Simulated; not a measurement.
## CuCl2 under changes of volume

One of the cells (29.413 Å³/atom); the others are scaled copies at fixed shape and fractional positions:

```
CELL_PARAMETERS angstrom
4.52065 0.00000 0.00000
0.00000 4.52065 0.00000
0.00000 0.00000 4.31771
ATOMIC_POSITIONS crystal
Cu 0.00000 0.00000 0.00000
Cl 0.00000 0.50000 0.00000
Cl 0.50000 0.00000 0.00000
```

Measurements of this composition are mostly on another form, of space group No. 12.

- Program: an electronic-structure code
- Functional: LDA
- Potentials or basis: built-in PAW
- Cutoff: 420 eV (not typed: the program's choice for these potentials)
- k mesh: 6 × 6 × 6
- Occupations: fermi-dirac, width 0.05 eV
- Spin: no spin polarisation

```tsv
volume (Å³/atom)	energy over the lowest point (meV/atom)	pressure (GPa)
27.648	0.00	-1.2
28.236	6.07	-2.0
28.824	14.87	-2.7
29.413	26.07	-3.3
30.001	39.38	-3.9
30.589	54.53	-4.3
31.177	?	?
```

**Question.** What does the run at 31.177 Å³/atom give?

**Answer.** Energy over the lowest point 71.29 meV/atom; pressure -4.7 GPa.

Worked out: A Birch-Murnaghan fit of order 3 (a polynomial in V^(-2/3)) to the other rows has its minimum at 26.85 Å³/atom, just outside them, with B0 = V·E''(V) = 46 GPa and B' = 4.8 at fixed shape and positions, which overstates the stiffness. It gives 71.31 meV/atom at 31.177 Å³/atom, against the run's 71.29, and -dE/dV = -4.8 GPa, against -4.7.

Energies are extrapolated to zero smearing.

Caveats: an odd number of electrons without spin polarisation forces a metal; a magnetic or distorted state may lie lower; the run has no spin polarisation; the PAW data sets come from PBE, with cores solved anew for the run's functional, which leaves a small shift of forces and pressure.

Time and hardware: 7 timed runs behind this (LDA single point; inputs of 3 atoms) needed 2.9 to 4.1 s of wall time each (median 3.3 s), on 2 threads of AMD EPYC 7R43 (Zen 3). Launch command: `dft run input.yaml --threads 2 --pin off --max-ram 5632MiB --backend cpu --events-out ev --progress --plain --runs-dir out`. The hosts were shared, and the program was a development build.
